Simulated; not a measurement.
ZrH2 (I4/mmm)

Level of theory: DFT PBE, scalar-relativistic, plane waves, PAW.

Settings: cutoff 420 eV, Γ-centred mesh 16×16×16 on the computed 3-atom cell, Gaussian smearing of 0.10 eV; no spin polarisation.

The structure is relaxed at this level of theory with its symmetry kept. Whether it is the stable form of this composition wasn't checked.

```
Zr H
1.0
    -1.76741    1.76741    2.20851
     1.76741   -1.76741    2.20851
     1.76741    1.76741   -2.20851
Zr H
1 2
Direct
  0.00000 0.00000 0.00000
  0.75000 0.25000 0.50000
  0.25000 0.75000 0.50000
```

| Item | Value |
| --- | --- |
| Space group | I4/mmm (No. 139) |
| Volume per atom | 9.20 Å³ |
| Formation energy from the elements' standard states (uncorrected) | -0.575 eV/atom |
| Kohn–Sham band gap | none (metal) |
| Density of states at the Fermi level | 0.56 states/eV per cell |
| Löwdin character within 0.5 eV of the Fermi level | Zr 4d 97 % |
| Bader charges (e) | Zr (1 in the cell) 1.49, H (2 in the cell) -0.75 |

Run times: 3 timed runs behind this (inputs of 2 to 3 atoms) took 4.1 to 33 s of wall time each, on one thread (processor not recorded). For example: PBE single point, 33 s. The program was a development build.
